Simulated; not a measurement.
Input, command and steps of a relaxation.

```yaml
crystal:
  lattice:
    - [1.0e-10, 5.4944476069, -5.1427755738]
    - [4.7583312073, -2.7472238035, -5.1427755738]
    - [-4.7583312073, -2.7472238034, -5.1427755738]
  atoms:
    - { symbol: Al, position: [0.0002348709, 0.0002348709, 0.0002348709] }
    - { symbol: Al, position: [0.3335682043, 0.6669015376, 0.0002348709] }
    - { symbol: Al, position: [0.0002348709, 0.3335682043, 0.6669015376] }
    - { symbol: Al, position: [0.6669015376, 0.3335682043, 0.0002348709] }
    - { symbol: Al, position: [0.3335682043, 0.0002348709, 0.6669015376] }
    - { symbol: Al, position: [0.0002348709, 0.6669015376, 0.3335682043] }
    - { symbol: Al, position: [0.6669015376, 0.6669015376, 0.6669015376] }
    - { symbol: Al, position: [0.3335682043, 0.3335682043, 0.3335682043] }
    - { symbol: Al, position: [0.6669015376, 0.0002348709, 0.3335682043] }
    - { symbol: Ga, position: [0.9453540963, 0.2786874296, 0.2786874296] }
    - { symbol: Ga, position: [0.2786874296, 0.9453540963, 0.2786874296] }
    - { symbol: Ga, position: [0.9453540963, 0.612020763, 0.9453540963] }
    - { symbol: Ga, position: [0.612020763, 0.612020763, 0.2786874296] }
    - { symbol: Ga, position: [0.2786874296, 0.2786874296, 0.9453540963] }
    - { symbol: Ga, position: [0.9453540963, 0.9453540963, 0.612020763] }
    - { symbol: Ga, position: [0.612020763, 0.9453540963, 0.9453540963] }
    - { symbol: Ga, position: [0.2786874296, 0.612020763, 0.612020763] }
    - { symbol: Ga, position: [0.612020763, 0.2786874296, 0.612020763] }
    - { symbol: Al, position: [0.0738899677, 0.407223301, 0.407223301] }
    - { symbol: "N", position: [0.407223301, 0.0738899677, 0.407223301] }
    - { symbol: "N", position: [0.0738899677, 0.7405566343, 0.0738899677] }
    - { symbol: "N", position: [0.7405566343, 0.7405566343, 0.407223301] }
    - { symbol: "N", position: [0.407223301, 0.407223301, 0.0738899677] }
    - { symbol: "N", position: [0.0738899677, 0.0738899677, 0.7405566343] }
    - { symbol: "N", position: [0.7405566343, 0.0738899677, 0.0738899677] }
    - { symbol: "N", position: [0.407223301, 0.7405566343, 0.7405566343] }
    - { symbol: "N", position: [0.7405566343, 0.407223301, 0.7405566343] }
    - { symbol: "N", position: [0.123943284, 0.123943284, 0.123943284] }
    - { symbol: "N", position: [0.4572766173, 0.7906099507, 0.123943284] }
    - { symbol: "N", position: [0.123943284, 0.4572766173, 0.7906099507] }
    - { symbol: "N", position: [0.7906099507, 0.4572766173, 0.123943284] }
    - { symbol: "N", position: [0.4572766173, 0.123943284, 0.7906099507] }
    - { symbol: "N", position: [0.123943284, 0.7906099507, 0.4572766173] }
    - { symbol: "N", position: [0.7906099507, 0.7906099507, 0.7906099507] }
    - { symbol: "N", position: [0.4572766173, 0.4572766173, 0.4572766173] }
    - { symbol: "N", position: [0.7906099507, 0.123943284, 0.4572766173] }
  host:
    lattice:
      - [3.1722208049, 0.0, 0.0]
      - [-1.5861104024, 2.7472238034, 0.0]
      - [0.0, 0.0, 5.1427755738]
    atoms:
      - { symbol: Al, position: [0.0, 0.0, 0.9992953872] }
      - { symbol: Ga, position: [0.6666666667, 0.3333333333, 0.4972710445] }
      - { symbol: "N", position: [0.6666666667, 0.3333333333, 0.1116634303] }
      - { symbol: "N", position: [0.0, 0.0, 0.628170148] }
basis:
  ecutwfc: 420
  xc_grid: 2
kpoints:
  mp_grid: { grid: [2, 2, 2], shift: [0.0, 0.0, 0.0] }
hamiltonian:
  xc: pbe
scf:
  occupations: { method: gaussian, width: 0.01 }
output:
  forces: true
  stress: false
  eigenvalues: true
  charged_corrections:
    defect_position: [0.07388997, 0.4072233, 0.4072233]
    epsilon: [[9.3114, 0.0, 0.0], [0.0, 9.3114, 0.0], [0.0, 0.0, 10.5144]]
relax:
  adjacent_minimum: "off"
  f_tol: 0.025
  max_steps: 45
```

```bash
dft run input.yaml --threads 4 --pin off --max-ram 8192MiB --backend cpu --events-out ev --progress --plain --runs-dir out
```

Method: DFT PBE, scalar-relativistic, plane waves, PAW.

The cell holds a point defect: Al on a N site (c), neutral.

Of 8 frames 5 are shown, positions in Å and forces in eV/Å; the SCF threshold varies from step to step.

```xyz
36
Lattice="0.0000 5.4944 -5.1428 4.7583 -2.7472 -5.1428 -4.7583 -2.7472 -5.1428" Properties=species:S:1:pos:R:3:forces:R:3 pbc="T T T" step=1 free_energy_over_end_meV_per_atom=183.78
Al    0.0000    0.0000   -0.0036    0.0000   -0.1472   -0.1591
Al    3.1722    0.0000   -5.1464   -0.0662   -0.0382   -0.0640
Al   -1.5861   -2.7472   -5.1464   -8.5470   -4.9346   -3.4939
Al    1.5861    2.7472   -5.1464   -0.1275    0.0736   -0.1591
Al   -3.1722    0.0000   -5.1464    0.0662   -0.0382   -0.0640
Al    1.5861   -2.7472   -5.1464    8.5470   -4.9346   -3.4939
Al    0.0000    0.0000  -10.2892    0.0000    0.0764   -0.0640
Al    0.0000    0.0000   -5.1464    0.0000    9.8692   -3.4939
Al   -1.5861    2.7472   -5.1464    0.1275    0.0736   -0.1591
Ga    0.0000    3.6630   -7.7282    0.0000    0.0000    6.6911
Ga    3.1722   -1.8315   -7.7282    0.0581   -0.0836    0.0588
Ga   -1.5861    0.9157  -12.8710   -0.1014   -0.0085    0.0588
Ga    1.5861    0.9157   -7.7282   -0.0434    0.0921    0.0588
Ga   -3.1722   -1.8315   -7.7282   -0.0581   -0.0836    0.0588
Ga    1.5861    0.9157  -12.8710    0.1014   -0.0085    0.0588
Ga    0.0000   -1.8315  -12.8710    0.0000    0.0000    0.0212
Ga    0.0000   -1.8315   -7.7282    0.0000    0.0000    0.1008
Ga   -1.5861    0.9157   -7.7282    0.0434    0.0921    0.0588
Al    0.0000   -1.8315   -4.5685    0.0000    0.0000    2.3603
N    -1.5861    0.9157   -4.5685   -0.2709    0.2637    0.1265
N     3.1722   -1.8315   -4.5685    0.3638    0.1028    0.1265
N     1.5861    0.9157   -9.7113    0.0929   -0.3664    0.1265
N     1.5861    0.9157   -4.5685    0.2709    0.2637    0.1265
N    -3.1722   -1.8315   -4.5685   -0.3638    0.1028    0.1265
N     0.0000    3.6630   -4.5685    0.0000    0.0000    0.0244
N     0.0000   -1.8315   -9.7113    0.0000    0.0000    0.0068
N    -1.5861    0.9157   -9.7113   -0.0929   -0.3664    0.1265
N     0.0000    0.0000   -1.9122    0.0000    0.5316    0.7892
N     3.1722    0.0000   -7.0550    0.0245    0.0141   -0.0184
N    -1.5861   -2.7472   -7.0550   -0.2804   -0.1619   -0.4924
N     1.5861    2.7472   -7.0550    0.4604   -0.2658    0.7892
N    -3.1722    0.0000   -7.0550   -0.0245    0.0141   -0.0184
N     1.5861   -2.7472   -7.0550    0.2804   -0.1619   -0.4924
N     0.0000    0.0000  -12.1978    0.0000   -0.0282   -0.0184
N     0.0000    0.0000   -7.0550    0.0000    0.3237   -0.4924
N    -1.5861    2.7472   -7.0550   -0.4604   -0.2658    0.7892
36
Lattice="0.0000 5.4944 -5.1428 4.7583 -2.7472 -5.1428 -4.7583 -2.7472 -5.1428" Properties=species:S:1:pos:R:3:forces:R:3 pbc="T T T" step=3 free_energy_over_end_meV_per_atom=10.68
Al    0.0000    0.0462    0.0583    0.0000   -0.8901    0.3480
Al    3.1481   -0.0139   -5.1403    0.4097    0.2365   -0.1228
Al   -1.8937   -2.9248   -5.3252    0.1647    0.0951   -0.6946
Al    1.6261    2.7241   -5.0845   -0.7708    0.4450    0.3480
Al   -3.1481   -0.0139   -5.1403   -0.4097    0.2365   -0.1228
Al    1.8937   -2.9248   -5.3252   -0.1647    0.0951   -0.6946
Al    0.0000    0.0279  -10.2831    0.0000   -0.4731   -0.1228
Al    0.0000    0.3552   -5.3252    0.0000   -0.1901   -0.6946
Al   -1.6261    2.7241   -5.0845    0.7708    0.4450    0.3480
Ga    0.0000    3.6630   -7.4037    0.0000    0.0000    0.0093
Ga    3.2734   -1.8429   -7.7596   -0.7056    0.2564    0.0624
Ga   -1.6466    0.8338  -12.9024    0.5748    0.4828    0.0624
Ga    1.6268    1.0091   -7.7596   -0.1307   -0.7392    0.0624
Ga   -3.2734   -1.8429   -7.7596    0.7056    0.2564    0.0624
Ga    1.6466    0.8338  -12.9024   -0.5748    0.4828    0.0624
Ga    0.0000   -1.8315  -12.8447    0.0000    0.0000   -0.0001
Ga    0.0000   -1.8315   -7.6913    0.0000    0.0000    0.4192
Ga   -1.6268    1.0091   -7.7596    0.1307   -0.7392    0.0624
Al    0.0000   -1.8315   -4.4858    0.0000    0.0000   -0.2113
N    -1.6002    0.9725   -4.5657    0.0403   -0.6179    0.1964
N     3.2284   -1.8477   -4.5657   -0.5553    0.2740    0.1964
N     1.6282    0.8752   -9.7085   -0.5149    0.3439    0.1964
N     1.6002    0.9725   -4.5657   -0.0403   -0.6179    0.1964
N    -3.2284   -1.8477   -4.5657    0.5553    0.2740    0.1964
N     0.0000    3.6630   -4.5484    0.0000    0.0000   -0.1694
N     0.0000   -1.8315   -9.6926    0.0000    0.0000   -0.1658
N    -1.6282    0.8752   -9.7085    0.5149    0.3439    0.1964
N     0.0000    0.0552   -1.7615    0.0000    0.2364   -0.3109
N     3.1798    0.0044   -7.0728   -0.3692   -0.2132    0.3103
N    -1.7118   -2.8198   -7.1896    0.6570    0.3793   -0.0082
N     1.6340    2.7196   -6.9043    0.2047   -0.1182   -0.3109
N    -3.1798    0.0044   -7.0728    0.3692   -0.2132    0.3103
N     1.7118   -2.8198   -7.1896   -0.6570    0.3793   -0.0082
N     0.0000   -0.0088  -12.2156    0.0000    0.4263    0.3103
N     0.0000    0.1452   -7.1896    0.0000   -0.7586   -0.0082
N    -1.6340    2.7196   -6.9043   -0.2047   -0.1182   -0.3109
36
Lattice="0.0000 5.4944 -5.1428 4.7583 -2.7472 -5.1428 -4.7583 -2.7472 -5.1428" Properties=species:S:1:pos:R:3:forces:R:3 pbc="T T T" step=5 free_energy_over_end_meV_per_atom=0.13
Al    0.0000    0.0163    0.0905    0.0000    0.0139   -0.0419
Al    3.1625   -0.0056   -5.1439    0.0220    0.0127   -0.0069
Al   -1.8554   -2.9027   -5.3725   -0.0303   -0.0175   -0.0611
Al    1.6002    2.7391   -5.0523    0.0121   -0.0070   -0.0419
Al   -3.1625   -0.0056   -5.1439   -0.0220    0.0127   -0.0069
Al    1.8554   -2.9027   -5.3725    0.0303   -0.0175   -0.0611
Al    0.0000    0.0112  -10.2867    0.0000   -0.0254   -0.0069
Al    0.0000    0.3109   -5.3725    0.0000    0.0350   -0.0611
Al   -1.6002    2.7391   -5.0523   -0.0121   -0.0070   -0.0419
Ga    0.0000    3.6630   -7.3808    0.0000    0.0000    0.0823
Ga    3.2363   -1.8392   -7.7588   -0.0082    0.0437   -0.0122
Ga   -1.6249    0.8641  -12.9016    0.0420   -0.0147   -0.0122
Ga    1.6115    0.9751   -7.7588    0.0337   -0.0290   -0.0122
Ga   -3.2363   -1.8392   -7.7588    0.0082    0.0437   -0.0122
Ga    1.6249    0.8641  -12.9016   -0.0420   -0.0147   -0.0122
Ga    0.0000   -1.8315  -12.8042    0.0000    0.0000    0.0354
Ga    0.0000   -1.8315   -7.7053    0.0000    0.0000   -0.0095
Ga   -1.6115    0.9751   -7.7588   -0.0337   -0.0290   -0.0122
Al    0.0000   -1.8315   -4.4544    0.0000    0.0000   -0.0016
N    -1.5877    0.9415   -4.5658   -0.0054    0.0073    0.0156
N     3.1953   -1.8430   -4.5658    0.0091    0.0010    0.0156
N     1.6076    0.9015   -9.7086    0.0037   -0.0083    0.0156
N     1.5877    0.9415   -4.5658    0.0054    0.0073    0.0156
N    -3.1953   -1.8430   -4.5658   -0.0091    0.0010    0.0156
N     0.0000    3.6630   -4.5195    0.0000    0.0000    0.0156
N     0.0000   -1.8315   -9.7187    0.0000    0.0000   -0.0627
N    -1.6076    0.9015   -9.7086   -0.0037   -0.0083    0.0156
N     0.0000    0.0840   -1.7538    0.0000   -0.0557   -0.0695
N     3.1537   -0.0107   -7.0598    0.0456    0.0263    0.0298
N    -1.6483   -2.7832   -7.2210    0.0227    0.0131    0.1230
N     1.6588    2.7052   -6.8966   -0.0482    0.0278   -0.0695
N    -3.1537   -0.0107   -7.0598   -0.0456    0.0263    0.0298
N     1.6483   -2.7832   -7.2210   -0.0227    0.0131    0.1230
N     0.0000    0.0214  -12.2026    0.0000   -0.0527    0.0298
N     0.0000    0.0719   -7.2210    0.0000   -0.0263    0.1230
N    -1.6588    2.7052   -6.8966    0.0482    0.0278   -0.0695
36
Lattice="0.0000 5.4944 -5.1428 4.7583 -2.7472 -5.1428 -4.7583 -2.7472 -5.1428" Properties=species:S:1:pos:R:3:forces:R:3 pbc="T T T" step=6 free_energy_over_end_meV_per_atom=0.03
Al    0.0000    0.0175    0.0800    0.0000    0.0128   -0.0095
Al    3.1645   -0.0044   -5.1427   -0.0042   -0.0025    0.0086
Al   -1.8578   -2.9041   -5.3678    0.0298    0.0172   -0.0031
Al    1.6013    2.7385   -5.0627    0.0111   -0.0064   -0.0095
Al   -3.1645   -0.0044   -5.1427    0.0042   -0.0025    0.0086
Al    1.8578   -2.9041   -5.3678   -0.0298    0.0172   -0.0031
Al    0.0000    0.0089  -10.2855    0.0000    0.0049    0.0086
Al    0.0000    0.3138   -5.3678    0.0000   -0.0345   -0.0031
Al   -1.6013    2.7385   -5.0627   -0.0111   -0.0064   -0.0095
Ga    0.0000    3.6630   -7.3735    0.0000    0.0000   -0.0862
Ga    3.2325   -1.8340   -7.7596    0.0052   -0.0192    0.0108
Ga   -1.6185    0.8648  -12.9024   -0.0193    0.0051    0.0108
Ga    1.6141    0.9692   -7.7596   -0.0140    0.0141    0.0108
Ga   -3.2325   -1.8340   -7.7596   -0.0052   -0.0192    0.0108
Ga    1.6185    0.8648  -12.9024    0.0193    0.0051    0.0108
Ga    0.0000   -1.8315  -12.8066    0.0000    0.0000   -0.0187
Ga    0.0000   -1.8315   -7.7023    0.0000    0.0000    0.0278
Ga   -1.6141    0.9692   -7.7596    0.0140    0.0141    0.0108
Al    0.0000   -1.8315   -4.4477    0.0000    0.0000   -0.0521
N    -1.5903    0.9446   -4.5652   -0.0063    0.0005   -0.0027
N     3.1993   -1.8423   -4.5652    0.0036    0.0052   -0.0027
N     1.6090    0.8977   -9.7080   -0.0027   -0.0057   -0.0027
N     1.5903    0.9446   -4.5652    0.0063    0.0005   -0.0027
N    -3.1993   -1.8423   -4.5652   -0.0036    0.0052   -0.0027
N     0.0000    3.6630   -4.5276    0.0000    0.0000    0.0411
N     0.0000   -1.8315   -9.7182    0.0000    0.0000    0.0041
N    -1.6090    0.8977   -9.7080    0.0027   -0.0057   -0.0027
N     0.0000    0.0820   -1.7648    0.0000    0.0454    0.0328
N     3.1579   -0.0082   -7.0556    0.0049    0.0028   -0.0121
N    -1.6467   -2.7822   -7.2115   -0.0057   -0.0033   -0.0048
N     1.6571    2.7062   -6.9076    0.0393   -0.0227    0.0328
N    -3.1579   -0.0082   -7.0556   -0.0049    0.0028   -0.0121
N     1.6467   -2.7822   -7.2115    0.0057   -0.0033   -0.0048
N     0.0000    0.0165  -12.1984    0.0000   -0.0057   -0.0121
N     0.0000    0.0700   -7.2115    0.0000    0.0066   -0.0048
N    -1.6571    2.7062   -6.9076   -0.0393   -0.0227    0.0328
36
Lattice="0.0000 5.4944 -5.1428 4.7583 -2.7472 -5.1428 -4.7583 -2.7472 -5.1428" Properties=species:S:1:pos:R:3:forces:R:3 pbc="T T T" step=8 free_energy_over_end_meV_per_atom=0.00
Al    0.0000    0.0174    0.0809    0.0000   -0.0061   -0.0037
Al    3.1646   -0.0044   -5.1420    0.0029    0.0017    0.0018
Al   -1.8589   -2.9047   -5.3684   -0.0044   -0.0026    0.0018
Al    1.6012    2.7385   -5.0619   -0.0053    0.0030   -0.0037
Al   -3.1646   -0.0044   -5.1420   -0.0029    0.0017    0.0018
Al    1.8589   -2.9047   -5.3684    0.0044   -0.0026    0.0018
Al    0.0000    0.0088  -10.2848    0.0000   -0.0033    0.0018
Al    0.0000    0.3149   -5.3684    0.0000    0.0051    0.0018
Al   -1.6012    2.7385   -5.0619    0.0053    0.0030   -0.0037
Ga    0.0000    3.6630   -7.3838    0.0000    0.0000   -0.0100
Ga    3.2332   -1.8347   -7.7586    0.0021    0.0028   -0.0029
Ga   -1.6193    0.8646  -12.9014    0.0014   -0.0032   -0.0029
Ga    1.6138    0.9701   -7.7586    0.0035    0.0004   -0.0029
Ga   -3.2332   -1.8347   -7.7586   -0.0021    0.0028   -0.0029
Ga    1.6193    0.8646  -12.9014   -0.0014   -0.0032   -0.0029
Ga    0.0000   -1.8315  -12.8067    0.0000    0.0000   -0.0086
Ga    0.0000   -1.8315   -7.6998    0.0000    0.0000    0.0057
Ga   -1.6138    0.9701   -7.7586   -0.0035    0.0004   -0.0029
Al    0.0000   -1.8315   -4.4584    0.0000    0.0000    0.0067
N    -1.5904    0.9445   -4.5649    0.0012   -0.0043    0.0025
N     3.1993   -1.8421   -4.5649   -0.0043    0.0011    0.0025
N     1.6088    0.8976   -9.7077   -0.0031    0.0032    0.0025
N     1.5904    0.9445   -4.5649   -0.0012   -0.0043    0.0025
N    -3.1993   -1.8421   -4.5649    0.0043    0.0011    0.0025
N     0.0000    3.6630   -4.5246    0.0000    0.0000    0.0086
N     0.0000   -1.8315   -9.7161    0.0000    0.0000   -0.0068
N    -1.6088    0.8976   -9.7077    0.0031    0.0032    0.0025
N     0.0000    0.0824   -1.7635    0.0000   -0.0018    0.0017
N     3.1582   -0.0081   -7.0557   -0.0039   -0.0023    0.0013
N    -1.6475   -2.7827   -7.2118    0.0002    0.0001   -0.0006
N     1.6575    2.7060   -6.9063   -0.0016    0.0009    0.0017
N    -3.1582   -0.0081   -7.0557    0.0039   -0.0023    0.0013
N     1.6475   -2.7827   -7.2118   -0.0002    0.0001   -0.0006
N     0.0000    0.0162  -12.1985    0.0000    0.0046    0.0013
N     0.0000    0.0709   -7.2118    0.0000   -0.0002   -0.0006
N    -1.6575    2.7060   -6.9063    0.0016    0.0009    0.0017
```

The run took 78 s on 4 threads of Arm Neoverse N1 (shared host), peak memory 1.4 GiB.

Spin polarisation was left out, and a magnetic state may lie lower.